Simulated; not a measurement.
## AlInSb$_{2}$ (P-4m2), random displacements

Method: DFT PBEsol, scalar-relativistic, plane waves, PAW. The runs took a 420 eV cutoff, a Γ-centred 8×8×6 mesh and Gaussian smearing (0.03 eV). Spin–orbit coupling is left out, which matters for the heavy elements here. No spin polarisation. Energies are free energies at this smearing, counted from the undisturbed cell; pressure is positive in compression.

The starting cell (as given, not relaxed at this level, and it needn't be the usual structure):

```xyz
4
Lattice="4.5062 0.0000 0.0000 0.0000 4.5062 0.0000 0.0000 0.0000 6.3488" Properties=species:S:1:pos:R:3 pbc="T T T"
Al    0.0000    0.0000    0.0000
In    2.2531    2.2531    3.1744
Sb    0.0000    2.2531    1.4816
Sb    2.2531    0.0000    4.8672
```

The atoms are displaced (Å, in the unstrained cell):

| atom | ux | uy | uz |
| --- | --- | --- | --- |
| Al1 | -0.010 | -0.035 | -0.057 |
| In2 | 0.048 | 0.046 | 0.033 |
| Sb3 | -0.058 | -0.051 | 0.016 |
| Sb4 | 0.020 | 0.040 | 0.008 |

Strain (Voigt, engineering shear): (-0.0323, 0.0164, -0.0222, -0.0229, -0.1136, -0.0280).

(1) What are the energy change, the stress and the forces?

Results:

(1) ΔE = 106.8 meV/atom; stress (xx, yy, zz, yz, xz, xy; compression positive) (6.15, -1.62, 2.65, 1.32, 6.51, 0.41) GPa; gap on the mesh 0.05 eV.
```csv
atom,Fx (eV/Å),Fy,Fz
Al1,1.57,-0.25,1.33
In2,0.45,-0.17,0.26
Sb3,-0.36,0.23,-0.70
Sb4,-1.66,0.19,-0.89
```

Cost: 1 run of about 1.1 core-minutes, on Arm Neoverse V1 (shared hosts).